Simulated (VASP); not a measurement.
## DyZn under changes of volume

One of the cells (22.721 Å³/atom); the others are scaled copies at fixed shape and fractional positions:

```
Dy Zn
1.0
     3.56848    0.00000    0.00000
     0.00000    3.56848    0.00000
     0.00000    0.00000    3.56848
Dy Zn
1 1
Direct
  0.00000 0.00000 0.00000
  0.50000 0.50000 0.50000
```

The cell comes from a database or a generator and needn't be the stable form of this composition.

- Program: VASP 6.6.1
- Functional: PBE
- Potentials or basis: VASP PAW PBE potentials, release 64 (Dy, Zn)
- Cutoff: 520 eV
- k mesh: 8 × 8 × 8
- Occupations: fermi-dirac, width 0.05 eV
- Spin: collinear spin, ferromagnetic start
- Starting moments: [5.0, 0.0] μB

```tsv
volume (Å³/atom)	energy over the lowest point (meV/atom)	pressure (GPa)	moment (μB per cell)
20.939	53.68	7.2	4.73
21.384	?	?	?
21.830	22.38	4.3	4.70
22.721	5.27	1.9	4.68
23.166	1.27	0.9	4.67
23.612	0.00	0.0	4.67
```

What does the run at 21.384 Å³/atom give?

Energy over the lowest point 36.08 meV/atom; pressure 5.6 GPa; moment 4.72 μB per cell.

Worked out: A Birch-Murnaghan fit of order 3 (a polynomial in V^(-2/3)) to the other rows has its minimum at 23.61 Å³/atom, just outside them, with B0 = V·E''(V) = 47 GPa and B' = 3.7. It gives 36.11 meV/atom at 21.384 Å³/atom, against the run's 36.08, and -dE/dV = 5.6 GPa, against 5.6. A straight line through the other rows of the moment, of slope -0.0232 μB per Å³/atom, gives 4.71 μB, against the run's 4.72.

Energies are extrapolated to zero smearing.

Caveats: the magnetic or orbital state may not be the lowest; without U or exact exchange the f levels are misplaced, which can close gaps and shift moments and volumes.

Run times: 6 timed runs behind this (PBE equation of state; inputs of 2 atoms) needed 1.9 to 2.6 min of wall time each (median 2.4 min), on one MPI rank of Intel Xeon Platinum 8488C (Sapphire Rapids). Launch command: `mpirun -np 1 vasp_std > vasp.out`. The hosts were shared with other jobs.
